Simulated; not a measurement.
The elements of this relaxed crystal are hidden behind letters.

```
lattice vectors (Å)
   1.9706   -7.7989    0.0000
   1.9706    7.7989    0.0000
   0.0000    0.0000    5.6974
fractional positions
X 0.9167 0.0833 0.2500
X 0.0833 0.9167 0.7500
Z 0.6970 0.3030 0.2500
Z 0.3030 0.6970 0.7500
Q 0.0000 0.0000 0.0000
Q 0.0000 0.0000 0.5000
Q 0.4063 0.5937 0.2500
Q 0.5937 0.4063 0.7500
Q 0.8137 0.1863 0.4871
Q 0.1863 0.8137 0.9871
Q 0.1863 0.8137 0.5129
Q 0.8137 0.1863 0.0129
```

These are results of DFT PBE, scalar-relativistic, plane waves, PAW, not measurements. Plane waves to 420 eV, an 8×8×6 mesh through Γ for the 12-atom cell and 0.02 eV Gaussian smearing; no spin polarisation.

| Property | Result |
| --- | --- |
| Space group | Cmcm (No. 63) |
| Conventional cell | a = 3.941 Å, b = 15.598 Å, c = 5.697 Å |
| Volume per atom | 14.59 Å³ |
| Density | 8.61 g/cm³ |
| Energy over the elements | −2.215 eV/atom |
| Gap on the 8×8×6 mesh of the 12-atom cell | 2.30 eV |

Energies are uncorrected and count from the elements' standard states at the same level.

Question: X is a d-block element of period 6, Z is a p-block element of period 6 and Q is a p-block element of period 2. Which elements are they?

Answer: X = Ta, Z = Bi, Q = O, so the formula is TaBiO4. Density times volume gives a mean mass of 8.61 × 14.59/1.6605 = 75.7 u per atom, and this set has 75.7 u. Around Ta lie 4 O at 1.93–1.98 Å, 2 O at 2.10 Å and 1 Bi at 3.43 Å; Bi has 2 O at 2.27 Å, 4 O at 2.48 Å, 2 O at 3.27 Å and 1 Ta at 3.43 Å; around O on a site of symmetry 2/m lie 2 Ta at 1.93 Å; 2 more sites not described. Other sets within the hints have nearly the same mass, so mass alone doesn't settle it; this one was computed.

These runs have no spin–orbit coupling, which can matter for Bi and Ta. Kohn–Sham gaps at this level usually fall short of measured ones. The missing spin–orbit coupling can work the other way here. Symmetry constrained the relaxation, so the result can be a saddle point.

Wall time of the runs with 12 atoms in the input, where recorded: PBE single point, 14 s; PBE cell relaxation (2 runs), 1.7 to 2.9 min each. They ran on one thread of Intel Xeon Platinum 8375C (Ice Lake). Launch command: `dft run input.yaml --threads 1 --pin off --max-ram 2560MiB --backend cpu --events-out ev --progress --plain --runs-dir out`. Each time covers all that its run computed. The hosts were shared with other jobs. The program was a development build.
